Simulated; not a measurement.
## Bands of HgSe

```xyz
2
Lattice="0.0000 2.9046 2.9046 2.9046 0.0000 2.9046 2.9046 2.9046 0.0000" Properties=species:S:1:pos:R:3 pbc="T T T"
Hg    0.0000    0.0000    0.0000
Se    2.9046    2.9046    2.9046
```

Atoms are numbered in the order listed.

Conventional cell: a = 5.809 Å, b = 5.809 Å, c = 5.809 Å, α = 90.00°, β = 90.00°, γ = 90.00°. Hg (atom 1) has 6 Se at 2.90 Å as nearest neighbours. Se (atom 2) has 6 Hg at 2.90 Å as nearest neighbours.

The cell is the one relaxed in the Materials Project (mp-957), not relaxed further here; entries there can be hypothetical.

No spin–orbit coupling, which matters for the heavy atoms here.

The calculation used an electronic-structure code, DFT, PBEsol, all-electron LAPW, scalar-relativistic.

Numerical set-up: a Γ-centred 10×10×10 k mesh, Fermi–Dirac smearing of 0.03 eV, basis error target 0.25 meV/atom, no spin polarisation.

Points in fractions of the reciprocal vectors of this cell: Γ (0, 0, 0), X (0.5, 0, 0.5), U (0.625, 0.25, 0.625), K (0.375, 0.375, 0.75), L (0.5, 0.5, 0.5), W (0.5, 0.25, 0.75). The path joins them by straight lines in the order Γ–X–U–K–Γ–L–W–X; legs that retrace an earlier one aren't tabulated. Energies are in eV from the Fermi level.

Task: List the levels at K between -20 and 9.5 eV.

Result: -12.35, -6.43, -6.40, -6.11, -5.93, -5.75, -4.16, -3.54, -1.39, 0.49, 6.09, 7.96, 8.03, 9.46.

Task: List the levels at U between -20 and 9.5 eV.

Result: -12.35, -6.43, -6.40, -6.11, -5.93, -5.75, -4.16, -3.54, -1.39, 0.49, 6.09, 7.96, 8.03, 9.46.

Task: List the levels at Γ between -20 and 9.5 eV.

Result: -13.26, -6.25 (×2), -6.22 (×3), -1.45, -0.96 (×3), 9.15 (×3).

Task: What is the band gap?

Result: none: bands cross the Fermi level, a metal.

Cost: the run behind this (2 atoms in its input) took 55 s (wall time) on one thread (processor not recorded). The program was a development build.
